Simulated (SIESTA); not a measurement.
Crystal: MoN2.

```
Mo N
1.0
     5.36471   -1.86900    0.00000
     5.36471    1.86900    0.00000
    -1.58576    0.00000    3.87321
Mo N
2 4
Direct
  0.61685 0.61685 0.30784
  0.38315 0.38315 0.69216
  0.58500 0.58500 0.84491
  0.41501 0.41501 0.15509
  0.83340 0.83340 0.55653
  0.16659 0.16659 0.44347
```

The cell comes from a database or a generator and needn't be the stable form of this composition.

```yaml
Program: SIESTA 5.4.2
Task: single point
Functional: PBE
Potentials_or_basis: PseudoDojo 0.4 standard (PBE files)
Basis: DZP (energy shift 0.003 Ry; two zetas on semicore shells)
Grid_cutoff: 800 Ry
Energy_shift: 0.003 Ry
k_mesh: 8 × 8 × 7
Occupations: fermi-dirac, width 0.05 eV
Spin: no spin polarisation
```

On this cell: pressure 2.9 GPa; largest force 0.361 eV/Å; band gap on the k mesh none (metal or under the smearing width).

The same run follows on a disturbed copy (atoms moved at random, drawn with an rms of 0.05 Å):

```
Mo N
1.0
     5.36471   -1.86900    0.00000
     5.36471    1.86900    0.00000
    -1.58576    0.00000    3.87321
Mo N
2 4
Direct
  0.61752 0.61980 0.31318
  0.37475 0.39020 0.69008
  0.57382 0.59311 0.84434
  0.41434 0.41894 0.16859
  0.82709 0.83466 0.55104
  0.16166 0.17737 0.46074
```

Problem. What changes?

Solution. The energy (extrapolated to zero smearing) moves by +10.3 meV/atom; pressure 1.2 GPa; largest force 0.855 eV/Å; band gap on the k mesh none (metal or under the smearing width).

Forces in eV/Å, atoms in the order of the input:
```
Mo  -0.477  0.057 -0.558
Mo  -0.064 -0.025  0.852
N    0.403 -0.054  0.355
N    0.057  0.039 -0.714
N    0.319  0.190  0.457
N   -0.238 -0.207 -0.390
```

Stress tensor (GPa, compression positive):
```
 3.99  0.21  2.55
 0.21  1.92  0.33
 2.55  0.33 -2.31
```

Caveats: the basis of atomic orbitals isn't converged, which shifts pressures, moduli and gaps.

Two timed runs behind this (PBE single point; inputs of 6 atoms) needed 4 min of wall time each, on one thread of Intel Xeon 6975P-C (Granite Rapids). Launch command of the longer: `siesta < MoN2.fdf > MoN2.out 2>&1`. The hosts were shared with other jobs, which can slow a run.
